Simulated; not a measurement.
# ZnCdS2: the cost of one run

Method: DFT PBE, scalar-relativistic, plane waves, PAW.

### Step 1. The structure to begin with

Symmetry: P-4m2, No. 115, tetragonal system. Conventional cell: a = 4.409 Å, b = 4.409 Å, c = 6.220 Å, α = 90.00°, β = 90.00°, γ = 90.00°. Around Cd (site symmetry -4m2) lie 4 Se at 2.69 Å. Around Hg (site symmetry -4m2) lie 4 Se at 2.71 Å. Se (site symmetry 2mm) has 2 Cd at 2.69 Å and 2 Hg at 2.71 Å as nearest neighbours.

Coordinates:

```cif
data_structure
_symmetry_space_group_name_H-M 'P 1'
_symmetry_Int_Tables_number 1
_cell_length_a 4.4089
_cell_length_b 4.4089
_cell_length_c 6.2200
_cell_angle_alpha 90.000
_cell_angle_beta 90.000
_cell_angle_gamma 90.000
_cell_volume 120.91
loop_
_atom_site_label
_atom_site_type_symbol
_atom_site_fract_x
_atom_site_fract_y
_atom_site_fract_z
_atom_site_occupancy
Cd1 Cd 0.50000 0.50000 0.50000 1
Hg1 Hg 0.00000 0.00000 0.00000 1
Se1 Se 0.00000 0.50000 0.25322 1
Se2 Se 0.50000 0.00000 0.74678 1
```

It goes back to an entry of the Materials Project.

This cell was relaxed beforehand with the same method: volume 30.23 Å³/atom, gap on the mesh none (metal).

### Step 2. Swap Hg → Zn, Se → S

ZnCdS2 starts from the relaxed positions of CdHgSe2, with all lengths scaled by 0.948 from the atoms' radii.

### Step 3. Probe: one point at the start (ZnCdS2)

File input.yaml:

```yaml
crystal:
  lattice:
    - [4.1783006628, 0.0, 0.0]
    - [0.0, 4.1783006628, 0.0]
    - [0.0, 0.0, 5.8947706265]
  atoms:
    - { symbol: Cd, position: [0.5, 0.5, 0.5] }
    - { symbol: Zn, position: [0.0, 0.0, 0.0] }
    - { symbol: S, position: [0.0, 0.5, 0.2532245819] }
    - { symbol: S, position: [0.5, 0.0, 0.7467754181] }
basis:
  ecutwfc: 420
kpoints:
  mp_grid: { grid: [4, 4, 4] }
hamiltonian:
  xc: pbe
scf:
  occupations: { method: gaussian, width: 0.1 }
output:
  forces: true
  stress: true
  eigenvalues: true
```

The run is started by

```sh
dft run input.yaml --threads 1 --pin off --max-ram 2560MiB --backend cpu --events-out ev --progress --plain --runs-dir out
```

What time and memory should one allow on 1 thread of Intel Xeon 6975P-C (Granite Rapids), shared host?

About 2.1 s, with a peak of 0.39 GiB.
